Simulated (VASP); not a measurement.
# In2Bi (P6/mmm) in VASP: notebook, part 2 of 2

VASP 6.6.1. Earlier steps stand in the parts before.

## 4. Single point, r2SCAN

File INCAR:

```
SYSTEM = In2Bi
ADDGRID  = .False.      
ALGO     = Normal         ! electronic algorithm
EDIFF    = 1E-6           ! SCF threshold, eV
ENCUT    = 450            ! plane-wave cutoff, eV
ISIF     = 2              ! what is computed and relaxed
ISMEAR   = -1             ! smearing method
LASPH    = .True.         ! aspherical terms in the spheres
LCHARG   = .False.        ! write CHGCAR
LMIXTAU  = .True.       
LREAL    = .False.        ! projectors in reciprocal space
LWAVE    = .False.        ! write WAVECAR
METAGGA  = R2SCAN         ! meta-GGA
NELM     = 100            ! most SCF steps
PREC     = Accurate       ! precision mode
SIGMA    = 0.05           ! smearing width, eV
```

File KPOINTS:

```
k-points
0
Gamma
  8 8 12
  0 0 0
```

File POSCAR:

```
In2Bi
1.0
    5.6123015212      0.0000000000      0.0000000000
   -2.8061507606      4.8603956911      0.0000000000
    0.0000000000      0.0000000000      3.3084050000
Bi In
1 2
Direct
    0.0000000000      0.0000000000      0.0000000000
    0.3333333333      0.6666666667      0.5000000000
    0.6666666667      0.3333333333      0.5000000000
```

Potentials or basis: VASP PAW PBE potentials, release 64 (Bi_d, In_d).

Command:

```console
$ cat potpaw_PBE.64/Bi_d/POTCAR potpaw_PBE.64/In_d/POTCAR > POTCAR
$ mpirun -np 1 vasp_std > vasp.out
```

OUTCAR:

```text
SYSTEM = In2Bi
   EDIFF = 1E-6
   ENCUT = 450
   ISIF = 2
   ISMEAR = -1
   LASPH = .True.
   LREAL = .False.
   METAGGA = R2SCAN
   NELM = 100
   PREC = Accurate

 Found     70 irreducible k-points:

 Following reciprocal coordinates:
            Coordinates               Weight
  0.000000  0.000000  0.000000      1.000000
  0.125000  0.000000  0.000000      6.000000
  0.250000  0.000000  0.000000      6.000000
  0.375000  0.000000  0.000000      6.000000
  0.500000  0.000000  0.000000      3.000000
  0.125000  0.125000  0.000000      6.000000
[... 242 lines left out ...]
  --------------------------------------------------------------------------------------
  -------------------------------------------------------------------------------------
  Total       -0.9465631     -0.9465631     -0.1905510      0.0000000      0.0000000     -0.0000000
  in kB      -16.8046256    -16.8046256     -3.3829114      0.0000000      0.0000000     -0.0000000
  external PRESSURE =     -12.3307208 kB  Pullay stress =       0.0000000 kB

 VOLUME and BASIS-vectors are now :
 -----------------------------------------------------------------------------
  energy-cutoff  :      450.00
  volume of cell :       90.25
      direct lattice vectors                 reciprocal lattice vectors
     5.612301521  0.000000000  0.000000000     0.178180020  0.102872283  0.000000000
    -2.806150761  4.860395691  0.000000000     0.000000000  0.205744566  0.000000000
     0.000000000  0.000000000  3.308405000     0.000000000  0.000000000  0.302260455

 POSITION                                       TOTAL-FORCE (eV/Angst)
 -----------------------------------------------------------------------------------
      0.00000      0.00000      0.00000        -0.000000      0.000000      0.000000
     -0.00000      3.24026      1.65420        -0.000000      0.000000      0.000000
      2.80615      1.62013      1.65420         0.000000     -0.000000      0.000000
 -----------------------------------------------------------------------------------
    total drift:                               -0.000000      0.000000      0.000000

  FREE ENERGIE OF THE ION-ELECTRON SYSTEM (eV)
  ---------------------------------------------------
  free  energy   TOTEN  =      -103.3148434978 eV

  energy  without entropy=     -103.2964725716  energy(sigma->0) =     -103.30565803
```

OSZICAR:

```text
N       E                     dE             d eps       ncg     rms          rms(c)
DAV:   1     0.271423523834E+03    0.27142E+03   -0.19748E+04  3360   0.204E+03
DAV:   2    -0.798593284430E+02   -0.35128E+03   -0.34960E+03  3368   0.485E+02
DAV:   3    -0.110830466839E+03   -0.30971E+02   -0.30798E+02  4248   0.178E+02
[... 16 lines left out ...]
DAV:  20    -0.103314841766E+03   -0.14947E-04   -0.85591E-06  2872   0.280E-02    0.506E-02
DAV:  21    -0.103314840847E+03    0.91858E-06   -0.13941E-05  3128   0.316E-02    0.152E-02
DAV:  22    -0.103314845283E+03   -0.44356E-05   -0.13157E-05  3696   0.277E-02    0.803E-03
DAV:  23    -0.103314841196E+03    0.40863E-05   -0.19460E-06  2264   0.175E-02    0.500E-03
DAV:  24    -0.103314844389E+03   -0.31929E-05   -0.45276E-06  2832   0.165E-02    0.208E-02
DAV:  25    -0.103314843498E+03    0.89144E-06   -0.91712E-07  2056   0.842E-03
   1 F= -.10331484E+03 E0= -.10330566E+03  d E =-.183709E-01
```

stdout:

```text
POSCAR found type information on POSCAR BiIn
 POSCAR found :  2 types and       3 ions
 scaLAPACK will be used
 -----------------------------------------------------------------------------
|                                                                             |
|                                                                             |
|     You enforced a specific xc type in the INCAR file but a different       |
|     I HOPE YOU KNOW WHAT YOU ARE DOING!                                     |
|                                                                             |
 -----------------------------------------------------------------------------

 LDA part: xc-table for (None), standard interpolation
 POSCAR, INCAR and KPOINTS ok, starting setup
 FFT: planning ... GRIDC
 FFT: planning ... GRID_SOFT
 FFT: planning ... GRID
 WAVECAR not read
 entering main loop
```

Run time: 8.2 min. Hardware: 1 thread of AMD EPYC 9R45 (Zen 5), shared host; peak memory 0.24 GiB.

The run converged, but some of its settings lie outside the range that counts as converged, so its numbers aren't taken as properties of the crystal.

Results:

```yaml
Free_energy: -103.3148 eV
Pressure: -1.2 GPa
Band_gap_on_the_k_mesh: none (metal or under the smearing width)
```

Caveat: the PAW data sets were made with another functional, which shifts forces and pressure a little; spin-orbit coupling is left out, which moves the levels of the heavy elements.

## 5. Single point, r2SCAN

Edit INCAR of step 4 so:

```diff
@@ -15,2 +15,2 @@
 PREC     = Accurate       ! precision mode
-SIGMA    = 0.05           ! smearing width, eV
+SIGMA    = 0.02           ! smearing width, eV
```

KPOINTS is that of step 4.

POSCAR is that of step 4.

Potentials or basis: VASP PAW PBE potentials, release 64 (Bi_d, In_d).

Command:

```console
$ cat potpaw_PBE.64/Bi_d/POTCAR potpaw_PBE.64/In_d/POTCAR > POTCAR
$ mpirun -np 1 vasp_std > vasp.out
```

OUTCAR:

```text
SYSTEM = In2Bi
   EDIFF = 1E-6
   ENCUT = 450
   ISIF = 2
   ISMEAR = -1
   LASPH = .True.
   LREAL = .False.
   METAGGA = R2SCAN
   NELM = 100
   PREC = Accurate

 Found     70 irreducible k-points:

 Following reciprocal coordinates:
            Coordinates               Weight
  0.000000  0.000000  0.000000      1.000000
  0.125000  0.000000  0.000000      6.000000
  0.250000  0.000000  0.000000      6.000000
  0.375000  0.000000  0.000000      6.000000
  0.500000  0.000000  0.000000      3.000000
  0.125000  0.125000  0.000000      6.000000
[... 242 lines left out ...]
  --------------------------------------------------------------------------------------
  -------------------------------------------------------------------------------------
  Total       -0.9430868     -0.9430868     -0.2344802     -0.0000000      0.0000000     -0.0000000
  in kB      -16.7429112    -16.7429112     -4.1627993     -0.0000000      0.0000000     -0.0000000
  external PRESSURE =     -12.5495406 kB  Pullay stress =       0.0000000 kB

 VOLUME and BASIS-vectors are now :
 -----------------------------------------------------------------------------
  energy-cutoff  :      450.00
  volume of cell :       90.25
      direct lattice vectors                 reciprocal lattice vectors
     5.612301521  0.000000000  0.000000000     0.178180020  0.102872283  0.000000000
    -2.806150761  4.860395691  0.000000000     0.000000000  0.205744566  0.000000000
     0.000000000  0.000000000  3.308405000     0.000000000  0.000000000  0.302260455

 POSITION                                       TOTAL-FORCE (eV/Angst)
 -----------------------------------------------------------------------------------
      0.00000      0.00000      0.00000         0.000000      0.000000      0.000000
     -0.00000      3.24026      1.65420         0.000000     -0.000000      0.000000
      2.80615      1.62013      1.65420        -0.000000      0.000000      0.000000
 -----------------------------------------------------------------------------------
    total drift:                               -0.000000      0.000000      0.000000

  FREE ENERGIE OF THE ION-ELECTRON SYSTEM (eV)
  ---------------------------------------------------
  free  energy   TOTEN  =      -103.3060627205 eV

  energy  without entropy=     -103.3019860586  energy(sigma->0) =     -103.30402439
```

stdout:

```text
POSCAR found type information on POSCAR BiIn
 POSCAR found :  2 types and       3 ions
 scaLAPACK will be used
 -----------------------------------------------------------------------------
|                                                                             |
|                                                                             |
|     You enforced a specific xc type in the INCAR file but a different       |
|     I HOPE YOU KNOW WHAT YOU ARE DOING!                                     |
|                                                                             |
 -----------------------------------------------------------------------------

 LDA part: xc-table for (None), standard interpolation
 POSCAR, INCAR and KPOINTS ok, starting setup
 FFT: planning ... GRIDC
 FFT: planning ... GRID_SOFT
 FFT: planning ... GRID
 WAVECAR not read
 entering main loop
```

Wall time 7.2 min (1 thread of AMD EPYC 9R45 (Zen 5), shared host); peak memory 0.24 GiB.

These settings aren't checked as converged: the numbers below hold their error.

Results:

* Free energy: -103.3061 eV
* Pressure: -1.3 GPa
* Band gap on the k mesh: none (metal or under the smearing width)

Caveat: the PAW data sets were made with another functional, which shifts forces and pressure a little; spin-orbit coupling is left out, which moves the levels of the heavy elements.
